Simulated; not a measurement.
## NbRu: pressure against volume

NbRu, Pm-3m, a = 3.159 Å. The structure is a COD entry; whether it is the stable form wasn't checked. The program: r2SCAN, PAW, 500 eV, Γ-centred 14×14×14 mesh on 2 atoms, Gaussian smearing 0.10 eV; no spin polarisation. Symmetry fixes shape and atoms, so the cell is only scaled; pressure is positive in compression.

| V (Å³/atom) | P (GPa) |
| --- | --- |
| 13.867 | 41.46 |
| 14.339 | 28.51 |
| 14.812 | ? |
| 15.285 | 8.04 |
| 15.758 | -0.02 |
| 16.230 | -6.89 |
| 16.703 | -12.75 |
| 17.333 | -19.23 |

Take V0 = 15.758 Å³/atom, count pressures from its P0 = -0.02 GPa, fit the third-order Birch–Murnaghan form to the other rows, and predict the missing pressure.

With the Eulerian strain f = ½[(V0/V)^(2/3) − 1] and y = (P − P0)/[3f(1 + 2f)^(5/2)], the form is the line y = B0 + 1.5 B0 (B0′ − 4) f. Rows (f, y): 0.04448, 251.2; 0.03247, 250.3; 0.01026, 248.9; -0.00974, 247.0; -0.01904, 245.6; -0.03077, 243.9. Means f = 0.004610, y = 247.82; Σ(Δf)² = 0.004415, ΣΔfΔy = 0.4129; the slope is their ratio. y = 247.4 + 93.53 f GPa, so B0 = 247.4 GPa and B0′ = 4 + 2 × (93.53)/(3 × 247.4) = 4.25. At V = 14.812, f = 0.02107, y = 249.37 and P = 17.46 GPa. The run gave 17.48 GPa, so the fit is 0.02 GPa too low, within the rms miss on the fitted rows (0.03 GPa).

Wall times with 2 atoms in the input, where recorded: r2SCAN single point (7 runs), 8.5 to 23 s each; r2SCAN cell relaxation, 50 s. They ran on one thread of Arm Neoverse V1 or Intel Xeon at 2.5 GHz (Skylake/Cascade Lake). This isn't a like-for-like benchmark. The hosts were shared, and the program was a development build.
